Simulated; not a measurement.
## LuN: equation of state with PBE

The system is LuN.

```
Lu N
1.0
     0.00000    2.38300    2.38300
     2.38300    0.00000    2.38300
     2.38300    2.38300    0.00000
Lu N
1 1
Direct
  0.00000 0.00000 0.00000
  0.50000 0.50000 0.50000
```

```
Program             : unnamed code
Task                : equation of state
Functional          : PBE
Potentials or basis : built-in PAW
Cutoff              : 420 eV
Density cutoff      : 1680 eV
k mesh              : 10 × 10 × 10
Occupations         : fermi-dirac, width 0.05 eV
Spin                : no spin polarisation
```

* Equilibrium volume: 13.50 Å³/atom
* Bulk modulus: 170 GPa
* Pressure derivative of the bulk modulus: 4.1

Energy against volume, from the lowest point:
```csv
volume (Å³/atom),energy (meV/atom)
12.720,26.21
12.991,10.71
13.262,2.21
13.532,0.00
13.803,3.48
14.074,12.14
14.344,25.42
```

All runs of the series together: 6.5 s on 2 threads of Arm Neoverse V2, on a shared host.

The run has no spin-orbit coupling, so splittings on Lu are missing.
